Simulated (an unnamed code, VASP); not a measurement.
# One calculation of CuCl, two programs

Contents of INCAR:

```
PREC = Accurate
ENCUT = 520
EDIFF = 1E-6
ISMEAR = 1
SIGMA = 0.001
LREAL = False
LASPH = True
NELM = 100
ALGO = Normal
ISIF = 2
LWAVE = False
LCHARG = False
GGA = PE
NBANDS = 26
```

File KPOINTS:

```
regular mesh
0
Gamma
  6 6 4
```

Contents of POSCAR:

```
CuCl
1.0
    3.7636808745      0.0000000000      0.0000000000
   -1.8818404373      3.2594432490      0.0000000000
    0.0000000000      0.0000000000      6.2671612051
Cu Cl
2 2
Direct
    0.3333333333      0.6666666667      0.0090408164
    0.6666666667      0.3333333333      0.5090408164
    0.3333333333      0.6666666667      0.3759591836
    0.6666666667      0.3333333333      0.8759591836
```

Input for the unnamed code:

```yaml
crystal:
  lattice:
    - [3.7636808745, 0.0, 0.0]
    - [-1.8818404373, 3.259443249, 0.0]
    - [0.0, 0.0, 6.2671612051]
  atoms:
    - { symbol: Cu, position: [0.3333333333, 0.6666666667, 0.0090408164] }
    - { symbol: Cu, position: [0.6666666667, 0.3333333333, 0.5090408164] }
    - { symbol: Cl, position: [0.3333333333, 0.6666666667, 0.3759591836] }
    - { symbol: Cl, position: [0.6666666667, 0.3333333333, 0.8759591836] }
kpoints:
  mp_grid: { grid: [6, 6, 4] }
hamiltonian:
  xc: pbe
scf:
  occupations: { method: cold, width: 0.001 }
  n_extra_bands: 5
output:
  forces: true
  stress: true
  eigenvalues: true
```

Alike in both runs: task single point; functional PBE; k mesh 6 × 6 × 4; no spin polarisation.

|  | VASP | unnamed code |
| --- | --- | --- |
| version | VASP 6.6.1 | unnamed code |
| potentials or method | VASP PAW PBE potentials, release 64 (Cu, Cl) | plane waves |
| plane-wave cutoff (eV) | 520 | 420 |
| occupations | methfessel-paxton of order 1, width 0.001 eV | cold, width 0.001 eV |
| valence electrons in the cell | 36 | 52 |

|  | VASP | unnamed code | unnamed code less VASP |
| --- | --- | --- | --- |
| gap on the k mesh at the Fermi level (eV) | 0.64 | 0.63 | -0.007 |
| pressure (GPa) | 2.1 | 2.0 | -0.16 |

The two sets of potentials don't hold the same shells in valence.

PBE gaps usually lie below the measured ones, often by a third to a half.

Time and hardware:

|  | unnamed code | VASP |
| --- | --- | --- |
| wall time | 1.4 s | not given |
| run on | 4 threads | 1 core |
| processor | not recorded | Intel Xeon 6975P-C (Granite Rapids) |
| launch command | `dft run input.yaml --threads 4 --pin off --max-ram 3686MiB --backend cpu --events-out ev --progress --plain --runs-dir out` | `mpirun -np 1 vasp_std > vasp.out` |

Each time is that of a single run on a shared host, so it is rough. A run may also have computed things that aren't shown. The unnamed code was a development build. These times show the scale of the cost.
